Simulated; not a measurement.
Ti₂AlN: how the plane-wave cutoff moves the results

All numbers below come from DFT PBE, scalar-relativistic, plane waves, PAW.

```
Ti Al N
1.0
     2.99233    0.01679    0.03082
    -1.48162    2.59690    0.01367
     0.14092    0.15354   13.33090
Ti Al N
4 2 2
Cartesian
  0.0152 1.6771 1.1539
  1.6533 0.9446 7.8315
  1.5746 0.9757 12.1380
  0.0791 1.7131 5.3916
  0.1873 1.8728 10.0532
  1.5426 0.8719 3.4354
  0.0465 -0.1206 0.0941
  -0.1252 0.0933 6.6425
```

```json
{
 "Γ-centred k-mesh": "12×12×2",
 "occupation rule": "Gaussian smearing, 0.1 eV",
 "spin treatment": "unpolarised",
 "valence charge of the PAW sets": "Ti 12, Al 3, N 5"
}
```

The atoms are held and the plane-wave cutoff is swept. Energies are extrapolated to zero smearing and count from the reference run, 600 eV. The cell was strained and its atoms displaced at random, so that forces don't vanish. Pressure is positive in compression and holds a correction for the finite cutoff (Pulay stress).

Times are rough; the reference took 82 s on 2 threads of Intel(R) Xeon(R) Processor @ 2.50GHz (Skylake/Cascade Lake), on a shared host, peak memory 0.96 GiB.

```tsv
cutoff (eV)	ΔE (meV/atom)	P (GPa)	largest change of a force component (eV/Å)	plane waves at Γ	wall time (s)
200	3451	8.30	1.103	671	22
250	799	2.08	0.809	925	27
300	147	4.94	0.114	1243	28
350	22.2	4.66	0.012	1549	41
420	2.11	4.60	0.001	1983	50
600	0.00	4.59	0.000	3415	82
```